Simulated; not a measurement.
All numbers below come from DFT PBE, scalar-relativistic, plane waves, PAW.

Plane waves to 420 eV, a k mesh through Γ of 14×14×10 on the computed 4-atom cell and Gaussian smearing (0.10 eV); no spin polarisation.

Structure with the computed forces (eV/Å) in the last three columns:

```xyz
4
Lattice="5.4776 -1.5897 -0.2096 5.4776 1.5897 -0.2096 -2.3772 0.0000 4.4517" Properties=species:S:1:pos:R:3:forces:R:3 pbc="T T T" pressure_GPa=2.21
Li    2.3872    0.0000    2.5832    0.3580    0.0000    0.3030
Li    6.1908    0.0000    1.4493   -0.3580    0.0000   -0.3030
Mg   -0.7782    0.0000    3.6668   -0.0100    0.0000    0.3360
Mg    9.3563    0.0000    0.3656    0.0100    0.0000   -0.3360
```

Stress tensor (GPa, compression positive):

```
2.12 0.00 2.04
0.00 3.71 0.00
2.04 0.00 0.81
```

The PBE single point behind this (4 atoms in its input) took 17 s (wall time) on one thread (processor not recorded). The program was a development build.
